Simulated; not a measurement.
# P₂O₅ — O-17 NMR of the central transition

Cell: an entry of the Crystallography Open Database (COD), ions relaxed with PBE at fixed cell.

Space group Pnma (No. 62); a = 9.2300, b = 4.9400, c = 7.1800 Å.

```csv
site,Wyckoff,site symmetry,x,y,z
P1,4c,.m.,0.7388,0.2500,0.2010
P5,4c,.m.,0.9039,0.2500,0.8406
O9,4c,.m.,0.8580,0.2500,0.3331
O13,4c,.m.,0.7720,0.2500,0.9826
O17,8d,1,0.6307,0.9983,0.2072
O25,4c,.m.,0.0526,0.2500,0.9117
```

One atom of each set is listed.

Method: Kohn–Sham DFT, PBE, plane waves and PAW, scalar-relativistic, 420 eV cutoff, Γ-centred 3×5×4 k-points, Fermi–Dirac smearing 0.01 eV.

O-17 has I = 5/2 and Q = -25.58 mb (Pyykkö 2018); at 18.8 T its Larmor frequency is ν₀ = 108.6 MHz. Only the quadrupole interaction is simulated: positions count from each site's isotropic chemical shift, and J coupling is left out, as are shift anisotropy and dipolar coupling, which fast spinning averages.

(1) Simulate the second-order pattern (fast magic-angle spinning, Gaussian broadening 0.2 kHz) of site O17 (2 P at 1.59 Å, angle 138°).

## Answers

(1) The calculation gives C_Q = -9.31 MHz and η = 0.30, so ν_Q = 1.40 MHz and the centre of gravity lies at -45.5 ppm (-4.93 kHz).

offset (kHz), height and a bar:
```
   -12.65          0 
   -12.11          4 #
   -11.57          8 ##
   -11.03          8 ##
   -10.49          8 ###
    -9.95          9 ###
    -9.41          9 ###
    -8.87         15 ####
    -8.33         39 ############
    -7.79         46 ##############
    -7.24         67 ####################
    -6.70         91 ###########################
    -6.16         65 ####################
    -5.62         59 ##################
    -5.08         58 #################
    -4.54         59 ##################
    -4.00         63 ###################
    -3.46         73 ######################
    -2.92        100 ##############################
    -2.38         74 ######################
    -1.84         60 ##################
    -1.30         53 ################
    -0.76         17 #####
    -0.21          0
```

At O17 V_zz runs parallel to the line that joins its two neighbours (within 1°).

The database positions were far from equilibrium, so the relaxed structure may not be the compound's real one.

Time and hardware: the run behind this (28 atoms in its input) took 3.3 min of wall time on 4 threads of Arm Neoverse N1, with a peak memory of 1.3 GiB. Launch command: `dft run input.yaml --threads 4 --pin off --max-ram 8192MiB --backend cpu --events-out ev --progress --plain --runs-dir out`. The host was shared, and the program was a development build.
